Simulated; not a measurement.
Theory: DFT PBE, scalar-relativistic, plane waves, PAW.

Cutoff 420 eV; k points 15×15×8 on the computed 3-atom cell (Γ-centred); Gaussian smearing, width 0.10 eV; no spin polarisation.

Structure with the computed forces (eV/Å) in the last three columns:

```xyz
3
Lattice="3.1672 0.0000 0.0000 -1.5836 2.7429 0.0000 0.0000 0.0000 5.2624" Properties=species:S:1:pos:R:3:forces:R:3 pbc="T T T" pressure_GPa=62.92
Ta    1.5836    0.9143    4.0543    0.0000    0.0000   -7.8610
Ta    0.0000    1.8286    1.2080    0.0000    0.0000    7.8610
P     0.0000    0.0000    0.0000    0.0000    0.0000    0.0000
```

Stress tensor (GPa, compression positive):

```
72.58  0.00  0.00
 0.00 72.58  0.00
 0.00  0.00 43.60
```

Spin–orbit coupling is left out, which can shift energies with elements as heavy as these.

Run time: the PBE single point behind this (3 atoms in its input) took 6.5 s of wall time on one thread (processor not recorded). The program was a development build.
